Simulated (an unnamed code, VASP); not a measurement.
One calculation of CsI, two programs

```
CELL_PARAMETERS angstrom
0.00000 3.90508 3.90508
3.90508 0.00000 3.90508
3.90508 3.90508 0.00000
ATOMIC_POSITIONS crystal
Cs 0.00000 0.00000 0.00000
I 0.50000 0.50000 0.50000
```

The cell comes from a database or a generator and needn't be the stable form of this composition.

Alike in both runs: task single point; functional PBEsol; k mesh 4 × 4 × 4; occupations gaussian, width 0.1 eV; no spin polarisation.

|  | VASP | unnamed code |
| --- | --- | --- |
| version | VASP 6.6.1 | unnamed code |
| potentials or method | VASP PAW PBE potentials, release 64 (Cs_sv, I) | scalar-relativistic, plane waves, PAW |
| plane-wave cutoff (eV) | 520 | 420 |
| valence electrons in the cell | 16 | 26 |

|  | VASP | unnamed code | unnamed code less VASP |
| --- | --- | --- | --- |
| gap on the k mesh at the Fermi level (eV) | 3.78 | 3.79 | +0.010 |
| least direct gap on the mesh (eV) | 3.78 | 3.79 | +0.010 |
| pressure (GPa) | -0.5 | -0.6 | -0.02 |

With one functional, cell and mesh, what is left measures potentials, basis and numerics. The two sets of potentials don't hold the same shells in valence.

Caveats: the PAW data sets were made with another functional, which shifts forces and pressure a little (VASP); spin-orbit coupling is left out, which moves the levels of the heavy elements. A hybrid or GW would open this gap; PBEsol tends to underestimate it.

Time and hardware:

- unnamed code: 1.7 s of wall time on 2 threads of an Intel Xeon Platinum 8259CL (Skylake/Cascade Lake), started by `dft run input.yaml --threads 2 --pin off --max-ram 5120MiB --backend cpu --events-out ev --progress --plain --runs-dir out`.

Each run was timed once on a shared host, so it is rough. A time includes anything else that the run computed. The unnamed code was a development build.
